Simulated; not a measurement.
# TiAu: the effect of functional

The system is TiAu.

```
CELL_PARAMETERS angstrom
3.02578 0.00000 0.00000
-1.51289 2.62040 0.00000
0.00000 0.00000 4.61395
ATOMIC_POSITIONS crystal
Au 0.33333 0.66667 0.50000
Ti 0.00000 0.00000 0.00000
```

Measurements of this composition are mostly on another form, of space group No. 51.

The cell isn't the ideal one: volume scaled by 1.04.

Alike in all runs:

* Program: an electronic-structure code
* Task: single point
* Potentials or basis: built-in PAW
* k mesh: 10 × 10 × 6
* Occupations: fermi-dirac, width 0.05 eV
* Spin: no spin polarisation

```tsv
functional	cutoff	pressure (GPa)
LDA	420 eV (not typed: the program's choice for these potentials)	?
PBEsol	420 eV (not typed: the program's choice for these potentials)	-11.3
r2SCAN	500 eV (not typed: the program's choice for these potentials)	-7.9
```

Q: What does the run with functional LDA give?

A: Pressure -15.1 GPa.

Caveats: the PAW data sets come from PBE, with cores solved anew for the run's functional, which leaves a small shift of forces and pressure.

Runs at the PBE level aren't shown here.

Wall time of the runs with 2 atoms in the input: PBEsol single point, 3.6 s; LDA single point, 3.9 s; r2SCAN single point, 7.7 s. They ran on 2 threads of Intel Xeon at 2.5 GHz (Skylake/Cascade Lake). Each time covers all that its run computed. The hosts were shared, and the program was a development build.
